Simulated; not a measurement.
# ZrH2: how well frozen cores do

Aim: solve ZrH2 at one geometry with all-electron LAPW, PAW on the default files and datasets made for this crystal, and see where they agree.

The COD entry's cell or inner coordinates are ideal or old and differ from later refinements, so a difference from it is no clean test against experiment.

Program: an electronic-structure code. Level of theory: DFT PBE, scalar-relativistic. These are calculated values, not measurements.

## Step 1: Starting point

Symmetry: I4/mmm, No. 139, tetragonal system. The conventional cell has a = 3.520 Å, b = 3.520 Å, c = 4.449 Å, α = 90.00°, β = 90.00°, γ = 90.00°. Around Zr (site symmetry 4/mmm) lie 8 H at 2.08 Å. H (site symmetry -4m2) has 4 Zr at 2.08 Å as nearest neighbours.

As a file:

```
CELL_PARAMETERS angstrom
-1.76000 1.76000 2.22450
1.76000 -1.76000 2.22450
1.76000 1.76000 -2.22450
ATOMIC_POSITIONS crystal
Zr 0.00000 0.00000 0.00000
H 0.75000 0.25000 0.50000
H 0.25000 0.75000 0.50000
```

Structure: COD 2310940, as refined from experiment and not relaxed.

Atoms are numbered in the order of the input: Zr1, H2, H3.

## Step 2: All-electron LAPW

input.yaml

```yaml
crystal:
  lattice:
    - [-1.76, 1.76, 2.2245]
    - [1.76, -1.76, 2.2245]
    - [1.76, 1.76, -2.2245]
  atoms:
    - { symbol: Zr, position: [0.0, 0.0, 0.0] }
    - { symbol: H, position: [0.75, 0.25, 0.5] }
    - { symbol: H, position: [0.25, 0.75, 0.5] }
kpoints:
  mp_grid: { grid: [11, 11, 12] }
  band_path:
    path:
      - [0.0, 0.0, 0.0]
      - [0.0, 0.0, 0.5]
      - [0.25, 0.25, 0.25]
      - [0.0, 0.5, 0.0]
      - [0.0, 0.0, 0.0]
      - [0.5, 0.5, -0.5]
      - [0.4064950208, 0.5935049792, -0.4064950208]
      - [-0.4064950208, 0.4064950208, 0.4064950208]
      - [0.0, 0.0, 0.0]
    npoints: 8
scf:
  occupations: { method: fermi_dirac, width: 0.02 }
hamiltonian:
  xc: pbe
  pseudopotentials: { kind: all_electron, lapw: { basis_error: 0.001 } }
output:
  forces: true
  stress: true
  eigenvalues: true
  populations: true
  dos: { projected: true, de: 0.2, e_range: [-14, 8] }
```

## Step 3: PAW on the default files

input.yaml, as its differences from that of step 2:

```diff
@@ -27,3 +27,3 @@
   xc: pbe
-  pseudopotentials: { kind: all_electron, lapw: { basis_error: 0.001 } }
+  pseudopotentials: { kind: paw }
 output:
@@ -32,3 +32,5 @@
   eigenvalues: true
+  efg: { contact_densities: true }
   populations: true
+  bader: true
   dos: { projected: true, de: 0.2, e_range: [-14, 8] }
```

## Step 4: Datasets made for this crystal

input.yaml, as its differences from that of step 3:

```diff
@@ -27,3 +27,3 @@
   xc: pbe
-  pseudopotentials: { kind: paw }
+  pseudopotentials: { kind: all_electron, datasets: crystal }
 output:
@@ -33,4 +33 @@
   efg: { contact_densities: true }
-  populations: true
-  bader: true
-  dos: { projected: true, de: 0.2, e_range: [-14, 8] }
```

(Steps that only read results are left out.)

Q: Predict the outcome of this session. Wanted: pressure; gap; largest force; Bader charges.

The runs gave:

```
           quantity                                               value
           pressure      LAPW 0.33, PAW 0.31, crystal datasets 0.34 GPa
         gap (LAPW)                                                none
      largest force  LAPW 0.004, PAW 0.004, crystal datasets 0.004 eV/Å
Bader charges (PAW)                               Zr1 +1.49, H2 -0.75 e
```

What this shows: The pressure is within half a GPa of zero, so the volume is close to equilibrium at this level. Bands cross the Fermi level: the crystal is a metal at this level. Within 0.3 eV of the Fermi level the largest projected share is Zr 4d (99 %). The projection holds only the free atom's occupied shells (Zr 5s, Zr 4p, Zr 4d, H 1s in this range). The field gradient at Zr1, the largest by crystal datasets, is -0.82 by PAW and -0.81 by crystal datasets (10²¹ V/m²), within 5 %. Spin–orbit coupling is left out, which moves gradients at and beside heavy atoms by some per cent and at worst by a factor of two. PAW lies -0.03 GPa from LAPW in pressure. LAPW took about 1.9 times as long as PAW (58 s against 31 s, on a shared host and with the outputs that each input asks for). The k mesh doesn't keep the crystal's whole symmetry, which leaves small spurious terms.
